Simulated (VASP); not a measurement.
# MgSe (F-43m) in VASP: further runs, part 2 of 3

VASP 6.6.1. The steps go on from the part before.

### 3 Relaxation of cell and atoms, PBE

This run uses another cell than the first one, of 26.17 Å³/atom, 0.972 times its volume.

The input, INCAR:

```
ALGO     = Normal         # electronic algorithm
EDIFF    = 1E-6           # SCF threshold, eV
EDIFFG   = -0.005         # ionic threshold
ENCUT    = 600            # plane-wave cutoff, eV
GGA      = PE             # functional
IBRION   = 2              # ionic algorithm
ISIF     = 3              # what is computed and relaxed
ISMEAR   = 0              # smearing method
LASPH    = True           # aspherical terms in the spheres
LCHARG   = False          # write CHGCAR
LREAL    = False          # projectors in reciprocal space
LWAVE    = False          # write WAVECAR
NELM     = 100            # most SCF steps
NSW      = 100            # ionic steps
PREC     = Accurate       # precision mode
SIGMA    = 0.02           # smearing width, eV
```

The input, KPOINTS:

```
k-points
0
Gamma
  8 8 8
```

The input, POSCAR:

```
MgSe
1.0
    0.0000000000      2.9689276942      2.9689276942
    2.9689276942      0.0000000000      2.9689276942
    2.9689276942      2.9689276942      0.0000000000
Mg Se
1 1
Direct
    0.0000000000      0.0000000000      0.0000000000
    0.2500000000      0.2500000000      0.2500000000
```

Potentials or basis: VASP PAW PBE potentials, release 64 (Mg, Se).

Started as:

```sh
> cat potpaw_PBE.64/Mg/POTCAR potpaw_PBE.64/Se/POTCAR > POTCAR
> mpirun -np 1 vasp_std > vasp.out
```

OUTCAR:

```text
EDIFF = 1E-6
   EDIFFG = -0.005
   ENCUT = 600
   GGA = PE
   IBRION = 2
   ISIF = 3
   ISMEAR = 0
   LASPH = True
   LREAL = False
   NELM = 100
   NSW = 100
   PREC = Accurate

 ion  position               nearest neighbor table
   1  0.000  0.000  0.000-   2 2.57   2 2.57   2 2.57   2 2.57
   2  0.250  0.250  0.250-   1 2.57   1 2.57   1 2.57   1 2.57

  LATTYP: Found a face centered cubic cell.
 ALAT       =     5.9378553884

  Lattice vectors:

 A1 = (   0.0000000000,   2.9689276942,   2.9689276942)
 A2 = (   2.9689276942,   0.0000000000,   2.9689276942)
 A3 = (   2.9689276942,   2.9689276942,   0.0000000000)

Analysis of symmetry for initial positions (statically):
=====================================================================
 Subroutine PRICEL returns:
 Original cell was already a primitive cell.

 Routine SETGRP: Setting up the symmetry group for a
 face centered cubic supercell.

 Subroutine GETGRP returns: Found 24 space group operations
 (whereof 24 operations were pure point group operations)
 out of a pool of 48 trial point group operations.

The static configuration has the point symmetry T_d .

Analysis of symmetry for dynamics (positions and initial velocities):
=====================================================================
 Subroutine PRICEL returns:
 Original cell was already a primitive cell.

 Routine SETGRP: Setting up the symmetry group for a
 face centered cubic supercell.

 Subroutine GETGRP returns: Found 24 space group operations
 (whereof 24 operations were pure point group operations)
 out of a pool of 48 trial point group operations.

The dynamic configuration has the point symmetry T_d .

 Subroutine INISYM returns: Found 24 space group operations
 (whereof 24 operations are pure point group operations),
 and found     1 'primitive' translations

----------------------------------------------------------------------------------------

[... 132 lines left out ...]
--------------------------------------- Ionic step        1  -------------------------------------------

 number of electron       8.0000000 magnetization

 Free energy of the ion-electron system (eV)
  ---------------------------------------------------
  ext. energy  EPLUGINS =         0.00000000
  ---------------------------------------------------
  free energy    TOTEN  =        -7.51407203 eV

  energy without entropy =       -7.51407203  energy(sigma->0) =       -7.51407203

------------------------ aborting loop because EDIFF is reached ----------------------------------------

  FORCE on cell =-STRESS in cart. coord.  units (eV):
  Direction    XX          YY          ZZ          XY          YZ          ZX
  --------------------------------------------------------------------------------------
  -------------------------------------------------------------------------------------
  Total        0.4356649      0.4356649      0.4356649     -0.0000000     -0.0000000      0.0000000
  in kB       13.3362672     13.3362672     13.3362672     -0.0000000     -0.0000000      0.0000000
  external PRESSURE =      13.3362672 kB  Pullay stress =       0.0000000 kB
[... 59 lines left out ...]
--------------------------------------- Ionic step        3  -------------------------------------------

 number of electron       8.0000000 magnetization

 Free energy of the ion-electron system (eV)
  ---------------------------------------------------
  ext. energy  EPLUGINS =         0.00000000
  ---------------------------------------------------
  free energy    TOTEN  =        -7.51997622 eV

  energy without entropy =       -7.51997622  energy(sigma->0) =       -7.51997622

 E-fermi :   0.6664     XC(G=0):  -8.0961

 val. band max:        0.5373595558   @ k =   0.0000   0.0000   0.0000
 cond. band min:       3.0791505969   @ k =   0.0000   0.0000   0.0000
 fundamental gap:      2.5417910411
 Fermi energy:         0.6663785436

 k-point     1 :       0.0000    0.0000    0.0000
  band No.  band energies     occupation
      1     -10.9926      2.00000
      2       0.5374      2.00000
      3       0.5374      2.00000
      4       0.5374      2.00000
      5       3.0792      0.00000
      6       7.5927      0.00000
      7       7.5927      0.00000
      8       7.5927      0.00000
[... 243 lines left out ...]
 k-point    24 :      -0.3750    0.2500    0.1250
  band No.  band energies     occupation
      1     -10.3795      2.00000
      2      -2.2691      2.00000
      3      -0.8117      2.00000
      4      -0.1471      2.00000
      5       5.8987      0.00000
      6       6.3267      0.00000
      7       8.5152      0.00000
      8       8.8086      0.00000

 [... further k-points ...]

------------------------ aborting loop because EDIFF is reached ----------------------------------------

  FORCE on cell =-STRESS in cart. coord.  units (eV):
  Direction    XX          YY          ZZ          XY          YZ          ZX
  --------------------------------------------------------------------------------------
  -------------------------------------------------------------------------------------
  Total       -0.0007406     -0.0007406     -0.0007406     -0.0000000      0.0000000     -0.0000000
  in kB       -0.0220580     -0.0220580     -0.0220580     -0.0000000      0.0000000     -0.0000000
  external PRESSURE =      -0.0220580 kB  Pullay stress =       0.0000000 kB
[... 17 lines left out ...]
  FREE ENERGIE OF THE ION-ELECTRON SYSTEM (eV)
  ---------------------------------------------------
  free  energy   TOTEN  =        -7.5199762172 eV

  energy  without entropy=       -7.5199762172  energy(sigma->0) =       -7.51997622

 reached required accuracy - stopping structural energy minimisation
```

OSZICAR:

```text
N       E                     dE             d eps       ncg     rms          rms(c)
DAV:   1     0.279933424084E+02    0.27993E+02   -0.37075E+03   464   0.877E+02
DAV:   2    -0.631713545600E+01   -0.34310E+02   -0.33487E+02   592   0.102E+02
DAV:   3    -0.785814291327E+01   -0.15410E+01   -0.15410E+01   536   0.301E+01
DAV:   4    -0.786533096427E+01   -0.71881E-02   -0.71881E-02   744   0.241E+00
[... 18 lines left out ...]
       N       E                     dE             d eps       ncg     rms          rms(c)
DAV:   1    -0.752040342980E+01   -0.53667E-03   -0.86294E-03   464   0.549E-01    0.106E-01
DAV:   2    -0.752002610420E+01    0.37733E-03   -0.99044E-04   464   0.155E-01    0.347E-02
DAV:   3    -0.751997670099E+01    0.49403E-04   -0.28173E-04   496   0.844E-02    0.224E-02
DAV:   4    -0.751997621717E+01    0.48382E-06   -0.28600E-06   496   0.131E-02
   3 F= -.75199762E+01 E0= -.75199762E+01  d E =-.590419E-02
```

Wall time 17 s (1 thread of Intel Xeon 6975P-C (Granite Rapids), shared host); peak memory 0.21 GiB.

Results:

```yaml
Free_energy: -7.5200 eV
Relaxed_volume: 26.90 Å³/atom
Relaxed_cell: a = 4.237 Å, b = 4.237 Å, c = 4.237 Å, α = 60.00°, β = 60.00°, γ = 60.00°
Space_group_after_relaxing_to_0.05_Å: F-43m (No. 216)
Energy_gained_by_relaxing: 3.0 meV/atom
Ionic_steps: 3
Pressure_after_relaxing: 0.0 GPa
Band_gap_on_the_k_mesh: 2.54 eV, direct
```

Step by step:
```
step  energy change (eV)  largest force (eV/Å)  pressure (GPa)  volume (Å³)
   1              0.0000                0.0000            1.33        52.34
   2             -0.0058                0.0000           -0.18        54.01
   3             -0.0059                0.0000            0.00        53.79
```

Final structure:
```
Mg Se
1.0
     0.00000    2.99619    2.99619
     2.99619    0.00000    2.99619
     2.99619    2.99619    0.00000
Mg Se
1 1
Cartesian
  0.0000 0.0000 0.0000
  1.4981 1.4981 1.4981
```

Expect the measured gap to be larger: semilocal functionals such as PBE lack the derivative discontinuity.

### 4 Single point, PBE

This run uses another cell than the first one, of 29.63 Å³/atom, 1.100 times its volume.

The input, INCAR:

```
PREC = Accurate ; ENCUT = 520
EDIFF = 1E-7 ; ISMEAR = 0
SIGMA = 0.02 ; LREAL = F
LASPH = T ; NELM = 100
ALGO = Normal ; ISIF = 2
LWAVE = F ; LCHARG = F
GGA = PE ; NBANDS = 11
```

The input, KPOINTS:

```
regular mesh
0
Gamma
  8 8 8
```

The input, POSCAR:

```
MgSe
1.0
    0.0000000000      3.0942582285      3.0942582285
    3.0942582285      0.0000000000      3.0942582285
    3.0942582285      3.0942582285      0.0000000000
Mg Se
1 1
Direct
    0.0000000000      0.0000000000      0.0000000000
    0.2500000000      0.2500000000      0.2500000000
```

Started as:

```sh
> cat potpaw_PBE.64/Mg/POTCAR potpaw_PBE.64/Se/POTCAR > POTCAR
> mpirun -np 1 vasp_std > vasp.out
```

It took 11 s on 1 thread of Intel Xeon 6975P-C (Granite Rapids), shared host; peak memory 0.2 GiB.

The run converged. Its results:

```
Free energy            : -7.4538 eV
Pressure               : -3.6 GPa
Band gap on the k mesh : 2.15 eV, direct
```

Levels at points of the mesh, in eV from the valence-band top:
```csv
k point,band 1,band 2,band 3,band 4,band 5,band 6,band 7,band 8,band 9
"(0.00, 0.00, 0.00)",-11.26,0.00,0.00,0.00,2.15,6.81,6.81,6.81,9.99
"(0.50, 0.00, 0.00)",-10.85,-2.81,-0.32,-0.32,3.83,6.75,6.75,7.69,10.79
"(0.50, 0.50, 0.00)",-10.71,-2.61,-0.95,-0.95,3.53,4.70,9.69,10.40,10.40
```

### 5 Single point, PBE (cell and atoms relaxed tightly for response)

The input, INCAR:

```
SYSTEM = MgSe
PREC     = Accurate       ! precision mode
ENCUT    = 520            ! plane-wave cutoff, eV
EDIFF    = 1E-6           ! SCF threshold, eV
ISMEAR   = 0              ! smearing method
SIGMA    = 0.01           ! smearing width, eV
LREAL    = .False.        ! projectors in reciprocal space
LASPH    = .True.         ! aspherical terms in the spheres
NELM     = 100            ! most SCF steps
ALGO     = Fast           ! electronic algorithm
ISIF     = 2              ! what is computed and relaxed
LWAVE    = .False.        ! write WAVECAR
LCHARG   = .False.        ! write CHGCAR
GGA      = PE             ! functional
NBANDS   = 11             ! bands
```

The input, KPOINTS:

```
regular mesh
0
Gamma
  8 8 8
  0 0 0
```

The input, POSCAR:

```
MgSe
1.0
    0.0000000000      2.9974986269      2.9974986269
    2.9974986269      0.0000000000      2.9974986269
    2.9974986269      2.9974986269      0.0000000000
Mg Se
1 1
Direct
    0.0000000000      0.0000000000      0.0000000000
    0.2500000000      0.2500000000      0.2500000000
```

Potentials or basis: VASP PAW PBE potentials, release 64 (Mg, Se).

Started as:

```sh
> cat potpaw_PBE.64/Mg/POTCAR potpaw_PBE.64/Se/POTCAR > POTCAR
> mpirun -np 1 vasp_std > vasp.out
```

OUTCAR:

```text
SYSTEM = MgSe
   PREC = Accurate
   ENCUT = 520
   EDIFF = 1E-6
   ISMEAR = 0
   LREAL = .False.
   LASPH = .True.
   NELM = 100
   ISIF = 2
   GGA = PE

 ion  position               nearest neighbor table
   1  0.000  0.000  0.000-   2 2.60   2 2.60   2 2.60   2 2.60
   2  0.250  0.250  0.250-   1 2.60   1 2.60   1 2.60   1 2.60

  LATTYP: Found a face centered cubic cell.
 ALAT       =     5.9949972538

  Lattice vectors:

 A1 = (   0.0000000000,   2.9974986269,   2.9974986269)
 A2 = (   2.9974986269,   0.0000000000,   2.9974986269)
 A3 = (   2.9974986269,   2.9974986269,   0.0000000000)

Analysis of symmetry for initial positions (statically):
=====================================================================
 Subroutine PRICEL returns:
 Original cell was already a primitive cell.

 Routine SETGRP: Setting up the symmetry group for a
 face centered cubic supercell.

 Subroutine GETGRP returns: Found 24 space group operations
 (whereof 24 operations were pure point group operations)
 out of a pool of 48 trial point group operations.

The static configuration has the point symmetry T_d .

Analysis of symmetry for dynamics (positions and initial velocities):
[... 168 lines left out ...]
 k-point     1 :       0.0000    0.0000    0.0000
  band No.  band energies     occupation
      1     -10.9969      2.00000
      2       0.5296      2.00000
      3       0.5296      2.00000
      4       0.5296      2.00000
      5       3.0657      0.00000
      6       7.5820      0.00000
      7       7.5820      0.00000
      8       7.5820      0.00000
      9      10.7565      0.00000
     10      10.7565      0.00000
     11      12.0310      0.00000
[... 309 lines left out ...]
 k-point    24 :      -0.3750    0.2500    0.1250
  band No.  band energies     occupation
      1     -10.3858      2.00000
      2      -2.2729      2.00000
      3      -0.8173      2.00000
      4      -0.1538      2.00000
      5       5.8871      0.00000
      6       6.3170      0.00000
      7       8.5016      0.00000
      8       8.7968      0.00000
      9      10.6609      0.00000
     10      12.3136      0.00000
     11      13.8296      0.00000

 [... further k-points ...]
[... 5 lines left out ...]
  --------------------------------------------------------------------------------------
  -------------------------------------------------------------------------------------
  Total       -0.0148562     -0.0148562     -0.0148562      0.0000000      0.0000000     -0.0000000
  in kB       -0.4418870     -0.4418870     -0.4418870      0.0000000      0.0000000     -0.0000000
  external PRESSURE =      -0.4418870 kB  Pullay stress =       0.0000000 kB

 VOLUME and BASIS-vectors are now :
 -----------------------------------------------------------------------------
  energy-cutoff  :      520.00
  volume of cell :       53.87
      direct lattice vectors                 reciprocal lattice vectors
     0.000000000  2.997498627  2.997498627    -0.166805748  0.166805748  0.166805748
     2.997498627  0.000000000  2.997498627     0.166805748 -0.166805748  0.166805748
     2.997498627  2.997498627  0.000000000     0.166805748  0.166805748 -0.166805748

 POSITION                                       TOTAL-FORCE (eV/Angst)
 -----------------------------------------------------------------------------------
      0.00000      0.00000      0.00000         0.000000      0.000000      0.000000
      1.49875      1.49875      1.49875        -0.000000     -0.000000     -0.000000
 -----------------------------------------------------------------------------------
    total drift:                               -0.000000     -0.000000     -0.000000

  FREE ENERGIE OF THE ION-ELECTRON SYSTEM (eV)
  ---------------------------------------------------
  free  energy   TOTEN  =        -7.5198854679 eV

  energy  without entropy=       -7.5198854679  energy(sigma->0) =       -7.51988547
```

OSZICAR:

```text
N       E                     dE             d eps       ncg     rms          rms(c)
DAV:   1     0.250079930160E+02    0.25008E+02   -0.31802E+03   646   0.560E+02
DAV:   2    -0.602826549927E+01   -0.31036E+02   -0.30110E+02   735   0.919E+01
DAV:   3    -0.786484058771E+01   -0.18366E+01   -0.18342E+01   767   0.252E+01
DAV:   4    -0.787769786638E+01   -0.12857E-01   -0.12857E-01   728   0.251E+00
DAV:   5    -0.787781105730E+01   -0.11319E-03   -0.11319E-03   795   0.236E-01    0.296E+00
RMM:   6    -0.754806347315E+01    0.32975E+00   -0.30291E-01   638   0.226E+00    0.182E+00
RMM:   7    -0.751543192048E+01    0.32632E-01   -0.18814E-01   652   0.191E+00    0.956E-01
RMM:   8    -0.752057251628E+01   -0.51406E-02   -0.10584E-02   662   0.665E-01    0.290E-01
RMM:   9    -0.751972709547E+01    0.84542E-03   -0.17398E-03   739   0.236E-01    0.129E-01
RMM:  10    -0.751990171659E+01   -0.17462E-03   -0.62436E-04   718   0.138E-01    0.114E-01
RMM:  11    -0.751988573319E+01    0.15983E-04   -0.54030E-05   765   0.530E-02    0.247E-02
RMM:  12    -0.751988500313E+01    0.73006E-06   -0.11465E-05   755   0.237E-02    0.606E-03
RMM:  13    -0.751988546785E+01   -0.46472E-06   -0.21321E-06   685   0.101E-02
   1 F= -.75198855E+01 E0= -.75198855E+01  d E =-.406245E-40
```

It took 9.1 s on 1 thread of Intel Xeon Platinum 8375C at 2.90GHz (Ice Lake), shared host; peak memory 0.18 GiB.

What came out:

| Property | Result |
| --- | --- |
| Free energy | -7.5199 eV |
| Pressure | 0.0 GPa |
| Band gap on the k mesh | 2.54 eV, direct |

[end of part 2 of 3]
